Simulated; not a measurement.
# ScS: computed properties

These are results of an electronic-structure code, DFT PBE, scalar-relativistic, plane waves, PAW, not measurements.

Cutoff 420 eV; k points 14×14×14 on the computed 2-atom cell (Γ-centred); Gaussian smearing, width 0.10 eV; no spin polarisation.

The structure is relaxed at this level of theory with its symmetry kept. Whether it is the stable form of this composition wasn't checked.

```cif
data_structure
_symmetry_space_group_name_H-M 'Fm-3m'
_symmetry_Int_Tables_number 225
_cell_length_a 5.2179
_cell_length_b 5.2179
_cell_length_c 5.2179
_cell_angle_alpha 90.000
_cell_angle_beta 90.000
_cell_angle_gamma 90.000
_cell_volume 142.07
loop_
_atom_site_label
_atom_site_type_symbol
_atom_site_symmetry_multiplicity
_atom_site_Wyckoff_symbol
_atom_site_fract_x
_atom_site_fract_y
_atom_site_fract_z
_atom_site_occupancy
Sc1 Sc 4 b 0.50000 0.00000 0.00000 1
S1 S 4 a 0.00000 0.00000 0.00000 1
```

(1) Formation energy from the elements' standard states (uncorrected)?

(2) Density of states at the Fermi level?

(3) Löwdin character within 0.5 eV of the Fermi level?

(4) Bader charges (e)?

Spin polarisation was left out, and a magnetic state may lie lower.

Answers

(1) -1.887 eV/atom.

(2) 1.09 states/eV per cell.

(3) Sc 3d 85 %, unprojected 6 %.

(4) Sc (1 in the cell) 1.56, S (1 in the cell) -1.56.

Cost: 3 timed runs behind this (inputs of 2 to 32 atoms) needed 8.8 to 25 s of wall time each, on 1 to 10 threads of Arm Neoverse V1 or Intel Xeon Platinum 8259CL (Skylake/Cascade Lake), where recorded. For example: PBE single point, 17 s on one thread. Some hosts were shared, so the times are rough. The program was a development build.
